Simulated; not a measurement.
## Tuning gaps by epitaxial strain

Plane-wave DFT, PBEsol, scalar-relativistic PAW potentials, cutoff 420 eV, no spin-orbit coupling; no spin polarisation. Equal strain along a and b of the conventional cell, c and the atoms relaxed; gaps sought over the whole zone.

| crystal | strain: gap (eV) |
| --- | --- |
| Cu₂O (Pn-3m) | -3.0 %: 0.494; -2.0 %: 0.520; -1.0 %: 0.542; +0.0 %: 0.561; +1.0 %: 0.509; +2.0 %: 0.460; +3.0 %: 0.414 |
| ZnO (P6_3mc) | -6.0 %: 0.588; -4.0 %: 0.633; -2.0 %: 0.672; +0.0 %: 0.704; +2.0 %: 0.723; +4.0 %: 0.731; +6.0 %: 0.748 |
| ZnSe (F-43m) | -6.0 %: 1.184; -4.0 %: 1.224; -2.0 %: 1.241; +0.0 %: 1.239; +2.0 %: 1.074; +4.0 %: 0.923; +6.0 %: 0.784 |
| ZrO₂ (Fm-3m) | -4.5 %: 2.712; -3.0 %: 2.981; -1.5 %: 3.185; +0.0 %: 3.329; +1.5 %: 3.017; +3.0 %: 2.717; +4.5 %: 2.430 |

Question: What are the slopes on either side of zero strain, and why can they differ?

Answer: Cu₂O (Pn-3m) +19 and -52; ZnO (P6_3mc) +16 and +10; ZnSe (F-43m) -1 and -83; ZrO₂ (Fm-3m) +96 and -208 meV per % (over the first step on the compressive side, then on the tensile side; a positive slope means the gap grows as the plane is stretched). The slope drops from the first side to the second in Cu₂O (Pn-3m), ZnSe (F-43m), ZrO₂ (Fm-3m). The gap is the smallest distance between any valence top and conduction valley, so its slope drops where another pair takes over. In Cu₂O (Pn-3m), ZnSe (F-43m), ZrO₂ (Fm-3m) the shear part of the strain lowers the cubic symmetry and splits a degenerate band edge or a set of equal valleys, and whichever member moves into the gap sets it on each side of zero. Relaxations kept the strained cell's symmetry, so distortions at large strain weren't sought, and coherent films seldom hold more than 2 to 3 %. Splitting by shear is how strain cuts scattering and transport mass in Si and Ge channels; masses under strain weren't computed. The slope of one pair of band edges is as a rule more reliable than the Kohn–Sham gap, while the strain at which pairs cross shifts with the functional.

Cost: about 31 core-minutes for the runs cited, on Arm Neoverse V1, Intel Xeon 6975P-C (Granite Rapids), AMD EPYC (Zen 3) (shared hosts).